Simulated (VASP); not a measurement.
KCeS2:

```
CELL_PARAMETERS angstrom
2.11792 1.22278 7.32508
-2.11792 1.22278 7.32508
0.00000 -2.44556 7.32508
ATOMIC_POSITIONS crystal
Ce 0.00000 0.00000 0.00000
K 0.50000 0.50000 0.50000
S 0.73612 0.73612 0.73612
S 0.26388 0.26388 0.26388
```

The cell is a database's computed one.

```yaml
Program: VASP 6.6.1
Task: single point
Functional: PBEsol
Potentials_or_basis: VASP PAW PBE potentials, release 64 (Ce, K_sv, S)
Cutoff: 520 eV
k_mesh: 7 × 7 × 7
Occupations: fermi-dirac, width 0.05 eV
Spin: collinear spin, ferromagnetic start
Starting_moments: "[1.0, 0.0, 0.0, 0.0] μB"
```

On this cell: pressure -2.6 GPa; largest force 0.295 eV/Å; net moment 1.00 μB per cell; site moments Ce +0.95; K +0.00; S -0.02 μB; band gap on the k mesh 0.03 eV, indirect (least direct gap 0.04 eV).

The same run follows on a disturbed copy (atoms moved at random, drawn with an rms of 0.05 Å):

```
Ce K S
1.0
     2.11792    1.22278    7.32508
    -2.11792    1.22278    7.32508
     0.00000   -2.44556    7.32508
Ce K S
1 1 2
Direct
  0.99244 0.00563 0.00642
  0.49195 0.51203 0.49753
  0.74860 0.72350 0.73459
  0.24804 0.27234 0.27693
```

Task: What changes?

Result: The energy moves by +1.5 meV/atom; pressure -2.2 GPa; largest force 0.287 eV/Å; net moment 1.00 μB per cell; site moments Ce +0.94; K +0.00; S -0.02 μB; band gap on the k mesh 0.02 eV, indirect (least direct gap 0.03 eV).

Forces on the atoms (eV/Å):
```
Ce   0.114 -0.009 -0.184
K    0.041 -0.025  0.048
S   -0.276 -0.061 -0.047
S    0.122  0.095  0.182
```

Stress tensor (GPa, compression positive):
```
-2.56 -0.24 -0.57
-0.24 -2.39 -0.20
-0.57 -0.20 -1.66
```

Caveats: the magnetic or orbital state may not be the lowest; the PAW data sets were made with another functional, which shifts forces and pressure a little; spin-orbit coupling is left out, which moves the levels of the heavy elements; an odd mesh through Γ misses points on the zone boundary, where band edges often lie; without U or exact exchange the f levels are misplaced, which can close gaps and shift moments and volumes.

Run times: of two timed runs behind this (PBEsol single point; inputs of 4 atoms), the shorter took 17 min of wall time and the longer 78 min, on one MPI rank of Intel Xeon 6975P-C (Granite Rapids). Launch command: `mpirun -np 1 vasp_std > vasp.out`. The hosts were shared with other jobs.
